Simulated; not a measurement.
Level of theory: DFT PBE, scalar-relativistic, plane waves, PAW. Settings: cutoff 420 eV, Γ-centred meshes spaced at most about 0.3 Å⁻¹, and about 0.25 Å⁻¹ or finer for metals (2π included), Gaussian smearing. No spin polarisation in the final relaxations.

These are static total energies at zero pressure.

Two relaxed structures of InGaP2:

A. Space group Pmmm (No. 47), orthorhombic, a = 3.128 Å, b = 5.083 Å, c = 7.090 Å. Around In lie 4 P at 2.97 Å, 4 Ga at 2.98 Å and 2 In at 3.13 Å; Ga is surrounded by 4 In at 2.98 Å, 2 Ga at 3.13 Å and 4 P at 3.58 Å; P has 1 P at 2.03 Å, 2 In at 2.97 Å, 2 P at 3.13 Å and 2 Ga at 3.58 Å.

B. Space group P6/mmm (No. 191), hexagonal, a = 2.853 Å, c = 10.655 Å. In is surrounded by 2 P at 2.79 Å and 6 In at 2.85 Å; Ga has 2 P at 2.54 Å and 6 Ga at 2.85 Å; P has 1 Ga at 2.54 Å, 1 In at 2.79 Å and 6 P at 2.85 Å.

**Question.** Which is lower in energy, and by how much?

**Answer.** B is lower, by 177 meV/atom. A has space group Pmmm (No. 47), 28.2 Å³/atom and no gap on its mesh; B has space group P6/mmm (No. 191), 18.8 Å³/atom and no gap. Counting P atoms around Ga and In (those within 1.25 times the shortest such distance or 1.15 times the sum of covalent radii; the shortest distance is added where it is long for a bond), A has In 4 from 3.0 Å, Ga 4 from 3.6 Å and B has In 2, Ga 2. A holds P–P pairs (shortest 2.03 Å); in B the shortest P–P distance is 2.85 Å. The denser one is the lower, and pressure would at first widen the difference. Even the lower one lies +0.33 eV/atom against the reference forms of the elements (uncorrected), so neither is stable at this level. Both come from invented guesses. A third cell relaxed alike, in R3m (a Materials Project cell), lies 0.64 eV/atom below the lower of the two.

Cells relaxed within their symmetry can be saddle points.

Timing: 3 of the runs behind this (PBE cell relaxation; inputs of 4 atoms) took 63 s to 12 min of wall time each, on one thread of Intel Xeon Platinum 8488C (Sapphire Rapids). Launch command: `dft run input.yaml --threads 1 --pin off --max-ram 2560MiB --backend cpu --events-out ev --progress --plain --runs-dir out`. The hosts were shared with other jobs. The program was a development build.
